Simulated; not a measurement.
Runs of the program on TiSe2. Symmetry: P-3m1, No. 164, trigonal system. Conventional cell: a = 3.536 Å, b = 3.536 Å, c = 6.004 Å, α = 90.00°, β = 90.00°, γ = 120.00°. Se (site symmetry 3m) has 3 Ti at 2.55 Å as nearest neighbours. Around Ti (site symmetry -3m) lie 6 Se at 2.55 Å.

| task | level | potentials or basis | spin | k mesh | cutoff (eV) | points for each segment of the path | gap on the mesh (eV) | pressure (GPa) | V0 of scaled cells (Å³/atom) | B0 (GPa) | largest force (eV/Å) |
| --- | --- | --- | --- | --- | --- | --- | --- | --- | --- | --- | --- |
| equation of state | PBE | JTH PAW | off | 9 × 9 × 5 | 1230 | - | - | - | (a) | 80 | - |
| band structure | LDA | built-in PAW | SOC, no magnetisation | 9 × 9 × 5 | 420 | 14 | none | -4.8 | - | - | 0.28 |
| equation of state | revPBE+D4 | built-in PAW | off | 9 × 9 × 5 | 420 | - | - | - | 21.35 | 85 | - |
| density of states | PBEsol | built-in PAW | off | 9 × 9 × 5 | 420 | - | none | -2.3 | - | - | (b) |
| phonons | PBE | built-in PAW | off | 7 × 7 × 4 | 420 | - | none | - | - | - | - |
| equation of state | BPBE | built-in PAW | off | 9 × 9 × 5 | 420 | - | - | - | 22.03 | 79 | - |
| single point | PBE | built-in PAW | off | 9 × 9 × 5 | 300 | - | none | 1.4 | - | - | 0.08 |

Alike in all rows: cell as given; smearing fermi-dirac 0.05 eV.

Problem. Estimate the missing entries.

Solution. (a) 22.07; (b) 0.10.

Caveats: this functional lacks dispersion, which binds the layers, so the pressure and a relaxed spacing across them are unreliable (some runs); the cell was scaled at fixed shape and fractional positions, which overstates the stiffness of a crystal with free parameters, most of all of layers and chains (some runs); the PAW data sets come from PBE, with cores solved anew for the run's functional, which leaves a small shift of forces and pressure (some runs); the potentials were made for another functional, which shifts forces and pressure (some runs); the pressure holds a Pulay correction of +4.7 GPa for the finite cutoff (some runs); the cutoff lies under the one recommended for these potentials (some runs).

A k mesh can miss the band edges, and rows without SOC leave out spin-orbit coupling on Se.

A gap of «none» marks a metal or a gap under the smearing width.

Run times: 7 timed runs behind this took 1.6 to 81 s of wall time each (median 21 s), on 2 threads of Arm Neoverse V1. Of these: PBE single point (3 atoms), 1.6 s; revPBE+D4 equation of state (3 atoms), 17 s; BPBE equation of state (3 atoms), 21 s; PBE phonon run, 26 s; PBE equation of state (3 atoms), 50 s; LDA band structure with spin-orbit coupling (3 atoms), 81 s. Launch command of the longest: `dft run input.yaml --threads 2 --pin off --max-ram 5120MiB --backend cpu --events-out ev --progress --plain --runs-dir out`. The times give a sense of scale, and aren't a controlled comparison. The hosts were shared, so the times are rough. The program was a development build.
